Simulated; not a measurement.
## Al₃Cu films: biaxial stress and wafer bow

Plane-wave DFT, PBE, scalar-relativistic PAW potentials, cutoff 420 eV, no spin-orbit coupling; no spin polarisation. Al₃Cu in space group P4/mmm, a structure that wasn't matched to a measured phase, strained equally along a and b of the conventional cell, with c and the atoms relaxed within the symmetry (a film with c along the normal). Stress is the in-plane mean, tension positive.

| strain (%) | stress (GPa) | E − E(0) (meV/atom) |
| --- | --- | --- |
| -3.0 | -7.61 | 20.4 |
| -2.0 | ? | 8.6 |
| -1.0 | -2.28 | 1.9 |
| +0.0 | 0.00 | 0.0 |
| +1.0 | 1.88 | 1.9 |
| +2.0 | 3.57 | 7.0 |
| +3.0 | 5.13 | 15.5 |

Q: Fit the stress, get the biaxial modulus and predict the missing row.

A: A parabola through the given rows is σ = -0.06 + 2.112 ε -0.1333 ε² GPa (ε in %), so M = dσ/dε = 211 GPa at zero. It predicts -4.82 GPa at -2.0 %; the run gave -4.94 GPa. The miss is 0.12 GPa, so the fit holds. The negative square term means that the film is stiffer in compression than in tension. The energies check it: E/V = Mε² at small strain, and a cubic fit with V = 15.08 Å³/atom gives M = 213 GPa, in agreement.

Q: How much does a 100 nm film at +0.5 % strain bow a 300 mm Si(001) wafer 775 μm thick?

A: The fit, without its small constant, gives σ = 1.02 GPa. Stoney's formula, κ = 6σt_f/(M_s t_s²) with M_s = 180.5 GPa for Si(001) (literature), gives |κ| = 5.65×10⁻³ m⁻¹ and a bow κr²/2 = 63.5 μm at r = 150 mm, with the film side concave (tension pulls the edges up). This assumes a single-crystal or fully textured, unrelaxed film at 0 K.

The cell has no gap in any row, so the stresses hang on mesh and smearing.

Cost: about 7 core-minutes for the runs cited, on Arm Neoverse V2 (shared hosts).